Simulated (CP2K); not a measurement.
# AgSbO3 (R-3) in CP2K: a series of runs

Aim: see how the results for AgSbO3 move with the level of theory and the settings. Levels: LDA, PBEsol, r2SCAN. Tasks: band structure.

Program: CP2K 2026.2. These are calculated values, not measurements. Logs are shortened: lines on timing, memory, paths and dates and some standing lists are left out, and cuts for length are marked.

## 1. The crystal as given

The structure is trigonal, space group R-3 (No. 148). Conventional cell: a = 5.342 Å, b = 5.342 Å, c = 16.706 Å, α = 90.00°, β = 90.00°, γ = 120.00°. Sb (site symmetry 3) is surrounded by 6 O at 1.99 to 2.01 Å. Ag (site symmetry 3) has 6 O at 2.38 to 2.68 Å as nearest neighbours. O (site symmetry 1) is surrounded by 2 Sb at 1.99 to 2.01 Å.

The cell is a database's computed one.

## 2. Band structure, LDA

File agsbo3_bands.inp:

```
&GLOBAL
  PROJECT agsbo3_bands
  RUN_TYPE ENERGY_FORCE
  PRINT_LEVEL LOW
&END GLOBAL
&FORCE_EVAL
  METHOD QS
  STRESS_TENSOR ANALYTICAL
  &DFT
    BASIS_SET_FILE_NAME BASIS_MOLOPT_UZH
    POTENTIAL_FILE_NAME GTH_POTENTIALS
    &MGRID
      CUTOFF 600
      REL_CUTOFF 60
      NGRIDS 5
    &END MGRID
    &QS
      METHOD GPW
      EPS_DEFAULT 1.0E-10
    &END QS
    &KPOINTS
      SCHEME MONKHORST-PACK 6 6 6
      GAMMA_CENTERED T
      SYMMETRY T
      SYMMETRY_BACKEND SPGLIB
    &END KPOINTS
    &SCF
      SCF_GUESS ATOMIC
      EPS_SCF 1.0E-6
      MAX_SCF 100
      ADDED_MOS 32
      CHOLESKY OFF
      EPS_EIGVAL 1.0E-7
      &DIAGONALIZATION ON
        ALGORITHM STANDARD
      &END DIAGONALIZATION
      &MIXING ON
        METHOD BROYDEN_MIXING
        ALPHA 0.4
        BETA 1.5
        NBUFFER 8
      &END MIXING
      &SMEAR ON
        METHOD FERMI_DIRAC
        ELECTRONIC_TEMPERATURE [K] 580.226
      &END SMEAR
    &END SCF
    &XC
      &XC_FUNCTIONAL
        &LDA_X
        &END LDA_X
        &LDA_C_PW
        &END LDA_C_PW
      &END XC_FUNCTIONAL
    &END XC
    &PRINT
      &KPOINTS ON
      &END KPOINTS
      &MULLIKEN ON
      &END MULLIKEN
      &MO ON
        ENERGIES T
        OCCUPATION_NUMBERS T
        &EACH
          QS_SCF 0
        &END EACH
        ADD_LAST NUMERIC
      &END MO
      &BAND_STRUCTURE
        FILE_NAME bands.bs
        ADDED_MOS 2
        &KPOINT_SET
          UNITS B_VECTOR
          NPOINTS 10
          SPECIAL_POINT GAMMA 0.00000000 0.00000000 0.00000000
          SPECIAL_POINT L 0.50000000 0.00000000 0.00000000
          SPECIAL_POINT B1 0.50000000 0.21779330 -0.21779330
        &END KPOINT_SET
        &KPOINT_SET
          UNITS B_VECTOR
          NPOINTS 10
          SPECIAL_POINT B 0.78220670 0.50000000 0.21779330
          SPECIAL_POINT Z 0.50000000 0.50000000 0.50000000
          SPECIAL_POINT GAMMA 0.00000000 0.00000000 0.00000000
          SPECIAL_POINT X 0.35889665 0.00000000 -0.35889665
        &END KPOINT_SET
        &KPOINT_SET
          UNITS B_VECTOR
          NPOINTS 10
          SPECIAL_POINT Q 0.64110335 0.35889665 0.00000000
          SPECIAL_POINT F 0.50000000 0.50000000 0.00000000
          SPECIAL_POINT P1 0.64110335 0.64110335 0.21779330
          SPECIAL_POINT Z 0.50000000 0.50000000 0.50000000
        &END KPOINT_SET
        &KPOINT_SET
          UNITS B_VECTOR
          NPOINTS 10
          SPECIAL_POINT L 0.50000000 0.00000000 0.00000000
          SPECIAL_POINT P 0.78220670 0.35889665 0.35889665
        &END KPOINT_SET
      &END BAND_STRUCTURE
    &END PRINT
  &END DFT
  &SUBSYS
    &CELL
      ABC 6.3658924252 6.3658924252 6.3658924252
      ALPHA_BETA_GAMMA 49.6182460007 49.6182460010 49.6182459999
      PERIODIC XYZ
    &END CELL
    &COORD
      Sb  12.2344266034 5.6554628684 3.7325481039
      Sb  2.3801009051 1.1002209362 0.7261346533
      Ag  9.3353904249 4.3153598956 2.8480937406
      Ag  5.2791370836 2.4403239090 1.6105890166
      O   9.1582685076 1.9653085494 2.4976284349
      O   7.1840294370 2.2170102291 0.1969216030
      O   6.3431656973 1.7678700676 3.6336036913
      O   8.2713618112 4.9878137370 0.8250790659
      O   7.4304980715 4.5386735755 4.2617611542
      O   5.4562590009 4.7903752552 1.9610543223
    &END COORD
    &KIND Sb
      BASIS_SET TZVP-MOLOPT-PBE-GTH-q5
      POTENTIAL GTH-PADE-q5
    &END KIND
    &KIND Ag
      BASIS_SET TZVP-MOLOPT-PBE-GTH-q11
      POTENTIAL GTH-PADE-q11
    &END KIND
    &KIND O
      BASIS_SET TZVP-MOLOPT-PBE-GTH-q6
      POTENTIAL GTH-PADE-q6
    &END KIND
    &PRINT
      &ATOMIC_COORDINATES ON
      &END ATOMIC_COORDINATES
      &CELL ON
      &END CELL
    &END PRINT
  &END SUBSYS
  &PRINT
    &FORCES ON
    &END FORCES
    &STRESS_TENSOR ON
    &END STRESS_TENSOR
  &END PRINT
&END FORCE_EVAL
```

Potentials or basis: GTH_POTENTIALS Sb GTH-PADE-q5, Ag GTH-PADE-q11, O GTH-PADE-q6; TZVP-MOLOPT-PBE-GTH basis.

Run with:

```sh
> OMP_NUM_THREADS=1 mpirun -n 3 cp2k.psmp -i agsbo3_bands.inp -o agsbo3_bands.out
```

agsbo3_bands.out:

```text

 CP2K| version string:                                       CP2K version 2026.2
 CP2K| Input file name                                          agsbo3_bands.inp

 GLOBAL| Force Environment number                                              1
 GLOBAL| Basis set file name                                    BASIS_MOLOPT_UZH
 GLOBAL| Potential file name                                      GTH_POTENTIALS
 GLOBAL| MM Potential file name                                     MM_POTENTIAL
 GLOBAL| Coordinate file name                                      __STD_INPUT__
 GLOBAL| Method name                                                        CP2K
 GLOBAL| Project name                                               agsbo3_bands
 GLOBAL| Run type                                                   ENERGY_FORCE
 GLOBAL| FFT library                                                       FFTW3
[... 6 lines left out ...]
 GLOBAL| Total number of message passing processes                             3
 GLOBAL| Number of threads for this process                                    1
 GLOBAL| CPU model name                                                  UNKNOWN

 CELL| Volume [angstrom^3]:                                           137.636806
 CELL| Vector a [angstrom]:       6.366     0.000     0.000   |a| =     6.365892
 CELL| Vector b [angstrom]:       4.124     4.849     0.000   |b| =     6.365892
 CELL| Vector c [angstrom]:       4.124     1.906     4.459   |c| =     6.365892
 CELL| Angle (b,c), alpha [degree]:                                    49.618246
 CELL| Angle (a,c), beta  [degree]:                                    49.618246
 CELL| Angle (a,b), gamma [degree]:                                    49.618246
 CELL| Numerically orthorhombic:                                              NO
 CELL| Periodicity                                                           XYZ

 CELL_REF| Volume [angstrom^3]:                                       137.636806
 CELL_REF| Vector a [angstrom     6.366     0.000     0.000   |a| =     6.365892
 CELL_REF| Vector b [angstrom     4.124     4.849     0.000   |b| =     6.365892
 CELL_REF| Vector c [angstrom     4.124     1.906     4.459   |c| =     6.365892
 CELL_REF| Angle (b,c), alpha [degree]:                                49.618246
 CELL_REF| Angle (a,c), beta  [degree]:                                49.618246
 CELL_REF| Angle (a,b), gamma [degree]:                                49.618246
 CELL_REF| Numerically orthorhombic:                                          NO
 CELL_REF| Periodicity                                                       XYZ

[... 8 lines left out ...]
 TOTAL NUMBERS AND MAXIMUM NUMBERS

  Total number of            - Atomic kinds:                                   3
                             - Atoms:                                         10
                             - Shell sets:                                    10
                             - Shells:                                        76
                             - Primitive Cartesian functions:                 48
                             - Cartesian basis functions:                    224
                             - Spherical basis functions:                    204

  Maximum angular momentum of- Orbital basis functions:                        3
                             - Local part of the GTH pseudopotential:          2
                             - Non-local part of the GTH pseudopotential:      4

 MODULE QUICKSTEP: ATOMIC COORDINATES IN ANGSTROM

   Atom Kind Element         X             Y             Z       Z(eff)     Mass
      1    1 Sb   51     12.234427      5.655463      3.732548   5.0000 121.7600
      2    1 Sb   51      2.380101      1.100221      0.726135   5.0000 121.7600
      3    2 Ag   47      9.335390      4.315360      2.848094  11.0000 107.8682
      4    2 Ag   47      5.279137      2.440324      1.610589  11.0000 107.8682
      5    3 O     8      9.158269      1.965309      2.497628   6.0000  15.9994
      6    3 O     8      7.184029      2.217010      0.196922   6.0000  15.9994
      7    3 O     8      6.343166      1.767870      3.633604   6.0000  15.9994
      8    3 O     8      8.271362      4.987814      0.825079   6.0000  15.9994
      9    3 O     8      7.430498      4.538674      4.261761   6.0000  15.9994
     10    3 O     8      5.456259      4.790375      1.961054   6.0000  15.9994

 SCF PARAMETERS         Density guess:                                    ATOMIC
[... 9 lines left out ...]
                        --------------------------------------------------------
                        level_shift [a.u.]:                             0.000000
                        added MOs                                        32    0
                        --------------------------------------------------------
[... 92 lines left out ...]
    15 Broy./Diag. 0.40E+00    6.7     0.00000599      -181.2058940071  3.23E-05
    16 Broy./Diag. 0.40E+00    6.7     0.00000973      -181.2058359707  5.80E-05
    17 Broy./Diag. 0.40E+00    6.8     0.00000078      -181.2058180273  1.79E-05

  *** SCF run converged in    17 steps ***

  Electronic density on regular grids:        -67.9999999926        0.0000000074
  Core density on regular grids:               67.9999999926       -0.0000000074
  Total charge density on r-space grids:       -0.0000000001
  Total charge density g-space grids:          -0.0000000001

  Overlap energy of the core charge distribution:               0.00000032167479
  Self energy of the core charge distribution:               -389.74455477301069
  Core Hamiltonian energy:                                    116.17778181721846
  Hartree energy:                                             127.46610109195254
  Exchange-correlation energy:                                -35.10504799710679
  Electronic entropic energy:                                  -0.00009848806556
  Fermi energy:                                                 0.16738656081404

  Total energy:                                              -181.20581802730288
  Total energy (extrapolated to T->0):                       -181.20576878327009

 MO| EIGENVALUES AND OCCUPATION NUMBERS FOR K POINT 1
 MO|
 MO|  Index      Eigenvalue [a.u.]        Eigenvalue [eV]             Occupation
 MO|      1              -0.586946             -15.971606               2.000000
 MO|      2              -0.505879             -13.765678               2.000000
 MO|      3              -0.505879             -13.765677               2.000000
 MO|      4              -0.504004             -13.714636               2.000000
 MO|      5              -0.466413             -12.691744               2.000000
 MO|      6              -0.466413             -12.691744               2.000000
[... 994 lines left out ...]
 MO|     65               0.939449              25.563718               0.000000
 MO|     66               1.029009              28.000765               0.000000
 MO| Sum:                                                              67.998638
 MO| E(Fermi):            0.167387 a.u.          4.554820 eV

 [... the levels of further k-points ...]

 !-----------------------------------------------------------------------------!
                     Mulliken Population Analysis

 #  Atom  Element  Kind  Atomic population                           Net charge
       1     Sb       1          3.123503                              1.876497
       2     Sb       1          3.123504                              1.876496
       3     Ag       2          9.878833                              1.121167
       4     Ag       2          9.878835                              1.121165
       5     O        3          6.999221                             -0.999221
       6     O        3          6.999221                             -0.999221
       7     O        3          6.999221                             -0.999221
       8     O        3          6.999221                             -0.999221
       9     O        3          6.999221                             -0.999221
      10     O        3          6.999221                             -0.999221
 # Total charge                             68.000000                 -0.000000

 !-----------------------------------------------------------------------------!

 KPOINTS| Band Structure Calculation
 KPOINTS| Number of k-point sets                                               4
 KPOINTS| Number of added MOs/bands                                            2
 KPOINTS| Number of k-points in set    1                                      21
 KPOINTS| In units of b-vector [2pi/Bohr]
 KPOINTS| Special point     1       GAMMA     0.000000     0.000000     0.000000
 KPOINTS| Special point     2           L     0.500000     0.000000     0.000000
 KPOINTS| Special point     3          B1     0.500000     0.217793    -0.217793
 KPOINTS| Number of k-points in set    2                                      31
 KPOINTS| In units of b-vector [2pi/Bohr]
 KPOINTS| Special point     1           B     0.782207     0.500000     0.217793
 KPOINTS| Special point     2           Z     0.500000     0.500000     0.500000
 KPOINTS| Special point     3       GAMMA     0.000000     0.000000     0.000000
 KPOINTS| Special point     4           X     0.358897     0.000000    -0.358897
 KPOINTS| Number of k-points in set    3                                      31
 KPOINTS| In units of b-vector [2pi/Bohr]
 KPOINTS| Special point     1           Q     0.641103     0.358897     0.000000
 KPOINTS| Special point     2           F     0.500000     0.500000     0.000000
 KPOINTS| Special point     3          P1     0.641103     0.641103     0.217793
 KPOINTS| Special point     4           Z     0.500000     0.500000     0.500000
 KPOINTS| Number of k-points in set    4                                      11
 KPOINTS| In units of b-vector [2pi/Bohr]
 KPOINTS| Special point     1           L     0.500000     0.000000     0.000000
 KPOINTS| Special point     2           P     0.782207     0.358897     0.358897

 ENERGY| Total FORCE_EVAL ( QS ) energy [hartree]           -181.205846322770441

 FORCES| Atomic forces [hartree/bohr]
 FORCES|   Atom     x               y               z               |f|
 FORCES|      1  1.14146683E-03  5.27803217E-04  3.48310906E-04   1.30493036E-03
 FORCES|      2 -1.14148610E-03 -5.27801001E-04 -3.48314971E-04   1.30494740E-03
 FORCES|      3 -2.11211242E-03 -9.76505452E-04 -6.44565576E-04   2.41454893E-03
 FORCES|      4  2.11213292E-03  9.76544784E-04  6.44400470E-04   2.41453871E-03
 FORCES|      5  7.33041362E-03  1.14326962E-02  9.39674048E-04   1.36133939E-02
 FORCES|      6 -1.34579363E-02 -1.47315869E-04  2.04567097E-03   1.36133215E-02
 FORCES|      7 -8.83126343E-03 -2.11201325E-03 -1.01425985E-02   1.36133801E-02
 FORCES|      8  8.83126545E-03  2.11204070E-03  1.01426222E-02   1.36134033E-02
 FORCES|      9  1.34579344E-02  1.47281621E-04 -2.04562769E-03   1.36133127E-02
 FORCES|     10 -7.33041495E-03 -1.14327310E-02 -9.39571793E-04   1.36134168E-02
 FORCES| Sum     5.08678343E-12  2.96731043E-12  1.00966371E-12
 FORCES| Total atomic force                                       5.97492406E-12

 STRESS| Analytical stress tensor [bar]
 STRESS|                        x                   y                   z
 STRESS|      x       -7.28857515495E+03  -2.91470309352E+03  -1.92423294988E+03
 STRESS|      y       -2.91470309352E+03  -2.33071698280E+03  -8.89448003806E+02
 STRESS|      z       -1.92423294988E+03  -8.89448003806E+02  -1.56991413415E+03
 STRESS| 1/3 Trace                                            -3.72973542397E+03
 STRESS| Determinant                                          -8.91294230560E+09

 STRESS| Eigenvectors and eigenvalues of the analytical stress tensor [bar]
 STRESS|                        1                   2                   3
 STRESS| Eigenvalues  -9.22312474104E+03  -9.83349373702E+02  -9.82732157154E+02
 STRESS|      x           0.874770813735     -0.396463852460     -0.278554190652
 STRESS|      y           0.404376083184      0.914064593734     -0.031078961214
 STRESS|      z           0.266938207804     -0.085453684379      0.959917528249
```

It took 2.2 min on 3 MPI ranks of Arm Neoverse N1, shared host.

Results:

* Free energy: -4930.8618 eV
* Pressure: -0.4 GPa
* Largest force: 0.700 eV/Å
* Band gap on the k mesh: none (metal or under the smearing width)
* Mulliken charges: Sb +1.88; Ag +1.12; O -1.00 e

Forces in eV/Å, atoms in the order of the input:
```
Sb   0.059  0.027  0.018
Sb  -0.059 -0.027 -0.018
Ag  -0.109 -0.050 -0.033
Ag   0.109  0.050  0.033
O    0.377  0.588  0.048
O   -0.692 -0.008  0.105
O   -0.454 -0.109 -0.522
O    0.454  0.109  0.522
O    0.692  0.008 -0.105
O   -0.377 -0.588 -0.048
```

Levels at the corners of the path, in eV from the Fermi level:
```csv
point,band 32,band 33,band 34,band 35,band 36,band 37
Γ,-0.68,-0.19,-0.19,-0.17,3.85,4.72
L,-0.64,-0.43,-0.35,2.77,3.40,3.81
B1,-0.68,-0.52,-0.35,3.19,3.60,3.96
B,-0.68,-0.52,-0.35,3.19,3.60,3.96
Z,-0.69,-0.68,-0.68,1.67,2.81,3.97
Γ,-0.68,-0.19,-0.19,-0.17,3.85,4.72
X,-0.58,-0.53,-0.33,3.18,3.52,3.97
Q,-0.58,-0.53,-0.33,3.18,3.52,3.97
F,-0.55,-0.51,-0.35,2.98,3.64,4.19
P1,-0.69,-0.49,-0.37,3.04,3.63,3.91
Z,-0.69,-0.68,-0.68,1.67,2.81,3.97
L,-0.64,-0.43,-0.35,2.77,3.40,3.81
P,-0.69,-0.49,-0.37,3.04,3.63,3.91
```

Caveat: Mulliken charges move with the basis; spin-orbit coupling is left out, which moves the levels of the heavy elements; the basis of atomic orbitals isn't converged, which shifts pressures, moduli and gaps.

(Continued in part 2 of 2.)
